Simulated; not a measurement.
Varying the input for Fe

All trials start from this input:

```yaml
crystal:
  lattice:
    - [-1.4315177495, 1.4315177495, 1.4315177495]
    - [1.4315177495, -1.4315177495, 1.4315177495]
    - [1.4315177495, 1.4315177495, -1.4315177495]
  atoms:
    - { symbol: Fe, position: [0.0, 0.0, 0.0], spin: 4.0 }
basis:
  ecutwfc: 420
kpoints:
  mp_grid: { grid: [8, 8, 8] }
hamiltonian:
  xc: pbe
scf:
  occupations: { method: gaussian, width: 0.1 }
  lower_state_search: "off"
output:
  forces: true
  stress: true
  eigenvalues: true
  populations: true
magnetization:
  spin_polarized: true
```

Command:

```bash
dft run input.yaml --threads 1 --pin off --max-ram 1331MiB --backend cpu --events-out ev --progress --plain --runs-dir out
```

The run converges in 10 SCF iterations on 29 irreducible k-points: pressure -3.02 GPa, no gap, cell moment 2.35 μB.

The inputs are trials, many of them unsound on purpose. Their numbers show the effect of the settings and aren't properties of the material. Each trial's input is given as a difference from the reference's; energies are extrapolated to zero smearing where there is one, and pressure is positive in compression.

**Question.** Trial 1:

```diff
 kpoints:
-  mp_grid: { grid: [8, 8, 8] }
+  mp_grid: { grid: [2, 2, 2] }
```

What does the program give?

**Answer.** The run converges in 11 SCF iterations on 3 irreducible k-points: energy 1.32 eV per atom above the reference, pressure 21.51 GPa, no gap, cell moment 3.50 μB.

**Question.** Trial 2:

```diff
 crystal:
   lattice:
-    - [-1.4315177495, 1.4315177495, 1.4315177495]
-    - [1.4315177495, -1.4315177495, 1.4315177495]
-    - [1.4315177495, 1.4315177495, -1.4315177495]
+    - [-1.368153477, 1.368153477, 1.368153477]
+    - [1.368153477, -1.368153477, 1.368153477]
+    - [1.368153477, 1.368153477, -1.368153477]
 basis:
-  ecutwfc: 420
+  ecutwfc: 60
 kpoints:
-  mp_grid: { grid: [8, 8, 8] }
+  mp_grid: { grid: [4, 4, 4] }
 scf:
+  n_extra_bands: 2
+  max_iter: 65
```

What does the program give?

**Answer.** The program refuses the input:

```text
Error: inconsistent input (scf.n_extra_bands, basis.ecutwfc, kpoints): n_bands = 10 exceeds the smallest per-k basis n_pw = 6 (k-point 7, counted from 0 among those solved) — raise basis.ecutwfc
```

Next try, with these keys changed back:

```diff
 basis:
-  ecutwfc: 60
+  ecutwfc: 420
```

The run converges in 16 SCF iterations on 8 irreducible k-points: energy 40.0 meV per atom above the reference, pressure 20.13 GPa, no gap, cell moment 1.88 μB. It warns that the bands leave little room for a larger moment.

**Question.** Trial 3:

```diff
 crystal:
   atoms:
-    - { symbol: Fe, position: [0.0, 0.0, 0.0], spin: 4.0 }
+    - { symbol: Fe, position: [0.0, 0.0, 0.0], spin: 2.0 }
 basis:
-  ecutwfc: 420
+  ecutwfc: "8 Ha"
+  ecutrho_ratio: 8
 kpoints:
-  mp_grid: { grid: [8, 8, 8] }
+  mp_grid: { grid: [4, 4, 4] }
 hamiltonian:
+  hubbard: { sites: [{ species: Fe, l: d, u_eff: 9.1 }] }
 scf:
-  occupations: { method: gaussian, width: 0.1 }
+  occupations: { method: cold, width: 0.14 }
+  mixing: { ndim: 1, preconditioner: kerker_dos }
+  max_iter: 99
```

How does this run end?

**Answer.** The run converges in 63 SCF iterations on 8 irreducible k-points: pressure 26.11 GPa (unreliable at so low a cutoff), no gap, cell moment 2.59 μB. It warns that the cutoff lies under the recommended one, 420 eV for these potentials; that the count of filled bands differs between k-points; that the state wasn't tested for a lower one. Under a U the state reached may not be the lowest.

**Question.** Trial 4:

```diff
 basis:
-  ecutwfc: 420
+  ecutwfc: "18 Ha"
 kpoints:
-  mp_grid: { grid: [8, 8, 8] }
+  mp_grid: { grid: [4, 4, 4] }
```

What happens?

**Answer.** The run converges in 37 SCF iterations on 8 irreducible k-points: energy 1.57 meV per atom above the reference, pressure -9.96 GPa, no gap, cell moment 2.00 μB.

**Question.** Trial 5:

```diff
 kpoints:
-  mp_grid: { grid: [8, 8, 8] }
+  mp_grid: { grid: [4, 4, 4] }
+  band_path: { path: [[0, 0, 0], [0.5, 0, 0], [0.5, 0.5, 0.5]], npoints: 8 }
 scf:
-  occupations: { method: gaussian, width: 0.1 }
+  occupations: { method: fermi_dirac, width: "1000 K" }
+  convergence: { dr2_threshold: "1e-10 eV" }
```

What happens?

**Answer.** The run converges in 30 SCF iterations on 8 irreducible k-points: energy 4.03 meV per atom above the reference, pressure -10.15 GPa, no gap, cell moment 1.99 μB.

**Question.** Trial 6:

```diff
 hamiltonian:
+  dispersion: d2
 scf:
-  occupations: { method: gaussian, width: 0.1 }
+  occupations: { method: tetrahedron_uncorrected }
+  max_iter: 69
```

What does the program give?

**Answer.** The program refuses the input:

```text
Error: YAML parse error: error: line 14 column 15: hamiltonian.dispersion: `d2` is not `none`, `rvv10`, `d3bj`, `d3bjatm`, `d4` or a map `{method: …, s8: …, a1: …, a2_bohr: …}` (numbers without units, a2 in bohr) or `{method: …, functional: …}`
```

Next try, with these keys changed back:

```diff
 hamiltonian:
-  dispersion: d2
```

The run converges in 10 SCF iterations on 29 irreducible k-points: energy 43.1 meV per atom above the reference, pressure -4.84 GPa, no gap, cell moment 2.22 μB. It warns that the printed bands weren't solved further after the SCF.

**Question.** Trial 7:

```diff
 basis:
-  ecutwfc: 420
+  ecutwfc: "12 Ha"
 kpoints:
-  mp_grid: { grid: [8, 8, 8] }
+  mp_grid: { kspacing: 0.59 }
 scf:
-  occupations: { method: gaussian, width: 0.1 }
+  occupations: { method: gaussian, width: 0.2 }
+  max_iter: 40
 output:
+  optics: { e_range: [0, 10], sigma: 0.2 }
```

How does this run end?

**Answer.** The run converges in 12 SCF iterations on 16 irreducible k-points: energy 64.5 meV per atom above the reference, pressure -5.36 GPa, no gap, cell moment 2.23 μB. It warns that the cutoff lies under the recommended one, 420 eV for these potentials; that optics were asked on partly filled bands.

**Question.** Trial 8:

```diff
 hamiltonian:
+  dispersion: d3bjatm
 scf:
+  eigensolver: { mixed_precision: false }
+  max_iter: 72
```

How does this run end?

**Answer.** The run converges in 10 SCF iterations on 29 irreducible k-points: pressure -7.09 GPa, no gap, cell moment 2.35 μB.

**Question.** Trial 9 (strained):

```diff
 crystal:
   lattice:
-    - [-1.4315177495, 1.4315177495, 1.4315177495]
-    - [1.4315177495, -1.4315177495, 1.4315177495]
-    - [1.4315177495, 1.4315177495, -1.4315177495]
+    - [-1.4757593923, 1.4145972485, 1.2586413651]
+    - [1.4821712352, -1.5035262893, 1.3539822488]
+    - [1.3156840536, 1.3434509506, -1.3475704058]
```

What does the program give?

**Answer.** The run converges in 10 SCF iterations on 260 irreducible k-points: energy 236 meV per atom above the reference, pressure 36.99 GPa, no gap, cell moment 1.98 μB.

Wall times, where recorded: PBE single point (8 runs), 0.93 to 20 s each; PBE+U single point, 2.6 s; PBE+D3(BJ)+ATM single point, 3.2 s. They ran on one thread (processor not recorded). Each time covers all that its run computed. The program was a development build.
